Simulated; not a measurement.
# PtS (P4_2/mmc): notebook, part 2 of 3

The steps go on from the part before.

## 4. Relaxation of cell and atoms, revPBE

The input, input.yaml:

```yaml
crystal:
  lattice:
    - [3.49446173, 0.0, 0.0]
    - [0.0, 3.49446173, 0.0]
    - [0.0, 0.0, 6.11629389]
  atoms:
    - { symbol: Pt, position: [0.0, 0.5, 0.0] }
    - { symbol: Pt, position: [0.5, 0.0, 0.5] }
    - { symbol: S, position: [0.0, 0.0, 0.25] }
    - { symbol: S, position: [0.0, 0.0, 0.75] }
hamiltonian:
  xc: revpbe
  pseudopotentials: { kind: paw }
kpoints:
  mp_grid: { grid: [8, 8, 5] }
scf:
  occupations: { method: fermi_dirac, width: 0.05 }
output:
  forces: true
  stress: true
  eigenvalues: true
relax:
  f_tol: 0.01
  max_steps: 40
  cell: { stress_tol: 0.05 }
```

Potentials or basis: built-in PAW.

The run is started by

```bash
$ dft run input.yaml --threads 2 --pin off --max-ram 5632MiB --backend cpu --events-out ev --progress --plain --runs-dir out
```

Standard output:

```text
Warning: RAYON_NUM_THREADS=2 ignored (pool sized by the plan → 2); use --threads N
Engine: dft, x86_64-unknown-linux-gnu
Pseudopotentials: kind: paw
Pseudopotential: Pt, paw, valence charge 18, recommended cutoff 420 eV (normal), Pt.paw
Pseudopotential: S, paw, valence charge 6, recommended cutoff 420 eV (normal), S.paw
Functional definition: revPBE
  parameter kappa = 1.245
  parameter beta = 0.06672455060314922
  exchange = pbe_x(kappa = kappa, mu = beta*pi^2/3)
  correlation = pbe_c(beta = beta)
Crystal: 4 atoms, lattice volume = 74.688 Å³
Basis set: ecut = 420 eV, 1449 PW (Γ), exchange–correlation on 48×48×90 points (8 copies of the dense FFT grid, shifted against one another)
Bands: 29, of which v1, the nominal top of the filled ones, is band 24 counted from 1 (23 counted from 0)
Symmetry: 16 space group operations
Space group: P42/mmc (ITA 131), of the structure as read, at distance tolerance 4.2e-5 Å
k-points: 45 of 320
Non-local potential: Pt, projectors of the file, l = 0: 3, l = 1: 2, l = 2: 2, l = 3: 1
Non-local potential: S, projectors of the file, l = 0: 2, l = 1: 2, l = 2: 2
PAW form: soft (Blöchl's): semilocal exchange-correlation on the pseudo side does not see the compensation charge
PAW frozen core: Pt, regenerated for the run's functional, and the local potential with it (the file was generated under x = pbe(κ = 0.804, μ = 0.2195149727645171), c = pbe(β = 0.06672455060314922))
PAW frozen core: S, regenerated for the run's functional, and the local potential with it (the file was generated under x = pbe(κ = 0.804, μ = 0.2195149727645171), c = pbe(β = 0.06672455060314922))
PAW one-centre angular grid: Pt, 590 points (default); XC on 64 Gauss nodes
PAW one-centre angular grid: S, 110 points (default); XC on 64 Gauss nodes
Initial density: superposition of atomic densities (neutral atoms: chi_scale 0, normalization atom), corrected by the library's trained network
Initial wavefunctions: pseudopotential atomic-orbital guess
Functional: x = revpbe(κ = 1.245, μ = 0.2195149727645171), c = pbe(β = 0.06672455060314922)
SCF iter   1: F=—  HF=-26876.411739 eV  |F-HF|=—  |Δ(HF+E_count)|=         —  Δρ=3.04e-3  dr2=3.37e-3  ethr=1.77e-3  ⟨swp⟩=5.8  Hψ=5535  notcnv=0
preconditioner: auto → none  [insulator: Δε(μ)=0.504 eV  Ē_g=8.846 eV  σ=0.050 eV  W_gap=0.98  n_scr=16 (ndim 8)  ℏωp=24.3 eV  f_vac=0.014  D(μ)=0.01/eV (n_scr^D=0)  ε∞_Penn≈8.5]
SCF iter   2: F=—  HF=-26876.413956 eV  |F-HF|=—  |Δ(HF+E_count)|=   2.22e-3  Δρ=1.55e-3  dr2=8.07e-4  ethr=7.02e-6  ⟨swp⟩=2.0  Hψ=2390  notcnv=0  defer=2
SCF iter   3: F=—  HF=-26876.414988 eV  |F-HF|=—  |Δ(HF+E_count)|=   1.03e-3  Δρ=8.40e-4  dr2=6.35e-4  ethr=1.68e-6  ⟨swp⟩=2.0  Hψ=1999  notcnv=0  defer=2
SCF iter   4: F=—  HF=-26876.414983 eV  |F-HF|=—  |Δ(HF+E_count)|=   5.43e-6  Δρ=2.00e-4  dr2=1.93e-5  ethr=1.32e-6  ⟨swp⟩=2.0  Hψ=1917  notcnv=0  defer=2
SCF iter   5: F=—  HF=-26876.415162 eV  |F-HF|=—  |Δ(HF+E_count)|=   1.79e-4  Δρ=4.22e-5  dr2=6.58e-7  ethr=4.02e-8  ⟨swp⟩=2.0  Hψ=1997  notcnv=0  defer=2
SCF iter   6: F=-26876.415164 eV  HF=-26876.415164 eV  |F-HF|=1.62e-7  |Δ(HF+E_count)|=   2.61e-6  Δρ=1.17e-5  dr2=4.08e-8  ethr=2.08e-10  ⟨swp⟩=7.3  Hψ=5840  notcnv=0
SCF 1 converged in 6 iterations: F = -26876.415164 eV  dr2 = 4.08e-8
relax step   1: F+E_penalty+E_count = -26876.41516437 eV  Δ(F+E_penalty+E_count) = +0.000e0 eV  max|allowed force component| = 5.551e-17 eV/Å  Δτ_max = 0.0000 Å  P = +4.641 GPa  Ω = 74.688 Å³  (6 SCF iters, dr2 threshold 1.00e-7 eV, accepted)
Crystal: 4 atoms, lattice volume = 77.712 Å³
Basis set: ecut = 420 eV, 1521 PW (Γ), exchange–correlation on 48×48×90 points (8 copies of the dense FFT grid, shifted against one another)
Initial density: handed on by an earlier stage of this run
Initial wavefunctions: those handed on with the density
[... 32 lines left out ...]
SCF iter   1: F=—  HF=-26876.454339 eV  |F-HF|=—  |Δ(HF+E_count)|=         —  Δρ=9.90e-5  dr2=8.96e-7  ethr=1.50e-7  ⟨swp⟩=3.0  Hψ=8962  notcnv=0
SCF iter   2: F=—  HF=-26876.454448 eV  |F-HF|=—  |Δ(HF+E_count)|=   1.10e-4  Δρ=4.96e-5  dr2=2.07e-7  ethr=1.87e-9  ⟨swp⟩=2.7  Hψ=2366  notcnv=0
SCF iter   3: F=—  HF=-26876.454460 eV  |F-HF|=—  |Δ(HF+E_count)|=   1.22e-5  Δρ=3.20e-6  dr2=2.28e-9  ethr=4.32e-10  ⟨swp⟩=2.0  Hψ=2307  notcnv=0
SCF iter   4: F=—  HF=-26876.454460 eV  |F-HF|=—  |Δ(HF+E_count)|=   3.35e-8  Δρ=8.62e-7  dr2=4.20e-10  ethr=4.75e-12  ⟨swp⟩=2.0  Hψ=1982  notcnv=0
SCF iter   5: F=—  HF=-26876.454460 eV  |F-HF|=—  |Δ(HF+E_count)|=  4.66e-10  Δρ=2.32e-7  dr2=6.77e-11  ethr=1.00e-12  ⟨swp⟩=2.0  Hψ=1888  notcnv=0
SCF iter   6: F=-26876.454461 eV  HF=-26876.454461 eV  |F-HF|=1.09e-11  |Δ(HF+E_count)|=  8.37e-11  Δρ=8.79e-8  dr2=9.60e-12  ethr=1.00e-12  ⟨swp⟩=4.0  Hψ=4368  notcnv=0
SCF 5 converged in 6 iterations: F = -26876.454461 eV  dr2 = 9.60e-12
relax step   5: F+E_penalty+E_count = -26876.45446050 eV  Δ(F+E_penalty+E_count) = -8.073e-4 eV  max|allowed force component| = 1.134e-28 eV/Å  Δτ_max = 0.0000 Å  P = -0.006 GPa  Ω = 77.485 Å³  stress off target by 1.04e-2 GPa  SCF on the basis re-selected at this cell (its energy is not comparable with the rows above)  (6 SCF iters)
basis re-selected at this cell: Δ(F+E_penalty+E_count) = -8.073e-4 eV, ΔP = -0.003 GPa vs the last step (what re-selecting the basis moved, of the pressure what is left beyond the Pulay correction that the steps carried, after the strain that the cell walked since its last selection, with what the two solves' SCF thresholds leave and, on support functions, any second-order correction that the steps lacked; it is no measure of the basis error at this ecutwfc). This SCF's stress stands 1.04e-2 GPa from its target on what of the cell is left free (relax.cell.stress_tol is 5.00e-2 GPa) and its largest allowed force component is 1.13e-28 eV/Å (relax.f_tol is 1.00e-2 eV/Å): within both
SCF converged after 6 iterations
Free energy (F): -26876.454461 eV
Harris-Foulkes:  -26876.454461 eV  (|F-HF|=1.09e-11)
Internal energy: -26876.454219 eV  (E = F + TS)
E sigma→0 (E₀):  -26876.454340 eV
Entropy (-TS):   -0.000242 eV (-0.060 meV/atom)
Fermi energy:    11.835275 eV
--- Per-component energies (eV) ---
  E_band       = -609.125745
  E_kinetic    = 1491.620999
  E_local      = -4964.864821  (includes V_loc(G=0)·N_el)
  E_nonlocal   = 453.778600
  E_hartree    = 1888.648360
  E_xc         = -718.426379
  E_vxc        = -780.278034  (∫ρ·V_xc dr)
  E_paw        = -20133.171859  (= ΣΔE_a)
  E_vpaw       = -586.679546  (= ΣTr[D̂ρ^β])
  E_aug_tail   = 0.000393  (compensation charges beyond the density's cutoff)
  E_ewald      = -4893.930456
  E_core_change = -0.109054  (= ΣΔE_core)
  E_smearing   = -0.000242  (= −TS)
  E_closure    = -0.000000  (closes the sum)
  Σ components = -26876.454461   (vs F -26876.454461, Δ=0.00e0)
--- Forces (eV/Å), atoms counted from 1 ---
  atom   1  Pt    -0.00000000     0.00000000     0.00000000
  atom   2  Pt    -0.00000000    -0.00000000     0.00000000
  atom   3  S      0.00000000     0.00000000     0.00000000
  atom   4  S      0.00000000     0.00000000     0.00000000
  max |Σ_I F_I| component: 1.52e-28 eV/Å
--- Stress (GPa, compression-positive) ---
       -0.003782       0.000000       0.000000
        0.000000      -0.003782       0.000000
        0.000000       0.000000      -0.010361
  P = ⅓ Tr σ = -0.0060 GPa (-0.060 kbar)
--- Band table (eV; the first three rows and the last of 45) ---
  k-point 0: bands = ["-86.3445", "-86.3444", "-40.9202", "-40.9202", "-40.8216", "-40.8133", "-40.0588", "-40.0588", "-3.5191", "-1.4502", "3.1428", "5.6004", "5.6004", "7.6681", "8.5601", "8.9089", "8.9089", "8.9917", "9.5997", "9.6196", "9.6196", "9.9031", "9.9448", "10.3454", "14.9309", "14.9309", "15.0904", "16.9832", "18.5273"]
  k-point 1: bands = ["-86.3445", "-86.3444", "-40.9202", "-40.9202", "-40.8208", "-40.8141", "-40.0588", "-40.0588", "-3.3833", "-1.7640", "3.6626", "5.6183", "5.6183", "7.3529", "8.5182", "8.5182", "8.6437", "8.8943", "9.6273", "9.8200", "9.8727", "10.0586", "10.2223", "10.2223", "14.3349", "14.3349", "15.6519", "17.1668", "18.3875"]
  k-point 2: bands = ["-86.3445", "-86.3444", "-40.9202", "-40.9202", "-40.8188", "-40.8162", "-40.0588", "-40.0588", "-2.9907", "-2.3990", "4.8801", "5.6489", "5.6489", "6.2875", "8.1828", "8.1828", "8.8326", "8.8846", "9.5908", "9.6549", "9.7010", "9.7947", "11.0795", "11.0795", "13.3405", "13.3405", "16.7007", "17.3666", "18.1300"]
  k-point 44: bands = ["-86.3441", "-86.3441", "-40.9368", "-40.9354", "-40.8148", "-40.8148", "-40.0684", "-40.0677", "-1.8549", "-1.8392", "5.3558", "5.3558", "6.0614", "6.2148", "6.4580", "6.4580", "8.8184", "9.2286", "9.3190", "9.3190", "10.4918", "10.4918", "11.4342", "11.4342", "12.7495", "13.6913", "14.5727", "15.7953", "17.5199"]
--- Relaxed structure (4 steps of the walk, 4 accepted, 1 SCFs on fresh bases) ---
  F+E_penalty+E_count = -26876.45446050 eV   max|allowed force component| = 1.134e-28 eV/Å   (the final SCF, on the basis selected at the relaxed cell)
  cell:  # Å, volume = 77.4852 Å³
    - [3.557242327888742, 1.1286594640569768e-33, 0.0]
    - [1.1286594640569768e-33, 3.557242327888742, 0.0]
    - [0.0, 0.0, 6.123392835412438]
  atoms:
    - { symbol: Pt, position: [1.0807467765062198e-34, 0.5000000000000001, 0.0] }
    - { symbol: Pt, position: [0.5000000000000001, 6.458646074738584e-37, 0.5] }
    - { symbol: S, position: [-4.607167533313365e-35, -1.9375938224215084e-36, 0.25] }
    - { symbol: S, position: [-4.5210522523168534e-35, 4.521052252316853e-36, 0.75] }
```

Wall time 23 s (2 threads of Intel Xeon at 2.50GHz (Skylake/Cascade Lake), shared host); peak memory 0.42 GiB.

Results:

```
Free energy                            : -26876.4545 eV
Relaxed volume                         : 19.37 Å³/atom
Relaxed cell                           : a = 3.557 Å, b = 3.557 Å, c = 6.123 Å, α = 90.00°, β = 90.00°, γ = 90.00°
Space group after relaxing (to 0.05 Å) : P4_2/mmc (No. 131)
Energy gained by relaxing              : 9.8 meV/atom
Ionic steps                            : 5
Pressure after relaxing                : 0.0 GPa
Band gap on the k mesh                 : 0.39 eV, direct
```

Step by step:
| step | energy change (eV) | largest force (eV/Å) | volume (Å³) |
| --- | --- | --- | --- |
| 1 | 0.0000 | 0.0000 | 74.69 |
| 2 | -0.0375 | 0.0000 | 77.71 |
| 3 | -0.0385 | 0.0000 | 77.50 |
| 4 | -0.0385 | 0.0000 | 77.49 |
| 5 | -0.0393 | 0.0000 | 77.49 |

Final structure:
```
Pt S
1.0
     3.55724    0.00000    0.00000
     0.00000    3.55724    0.00000
     0.00000    0.00000    6.12339
Pt S
2 2
Direct
  0.00000 0.50000 0.00000
  0.50000 0.00000 0.50000
  0.00000 0.00000 0.25000
  0.00000 0.00000 0.75000
```

Levels at points of the mesh, in eV from the valence-band top:
| k point | band 21 | band 22 | band 23 | band 24 | band 25 | band 26 | band 27 | band 28 |
| --- | --- | --- | --- | --- | --- | --- | --- | --- |
| (0.00, 0.00, 0.00) | -1.97 | -1.68 | -1.64 | -1.24 | 3.34 | 3.34 | 3.50 | 5.40 |
| (0.00, -0.50, 0.00) | -1.92 | -0.83 | -0.39 | -0.33 | 1.69 | 2.62 | 2.72 | 4.99 |
| (-0.50, -0.50, 0.00) | -2.18 | -1.69 | 0.00 | 0.00 | 0.39 | 1.63 | 4.05 | 5.82 |

Caveat: odd divisions of the mesh miss points on the zone boundary, where band edges often lie, so the gap on the mesh can be too wide; the plane-wave basis is chosen anew once the cell has moved, so the energies of steps on either side of that aren't comparable; spin-orbit coupling is left out, which moves the levels of the heavy elements; the PAW data sets come from PBE, with cores solved anew for the run's functional, which leaves a small shift of forces and pressure. A k mesh can miss the band edges.

(Part 2 of 3 ends here.)
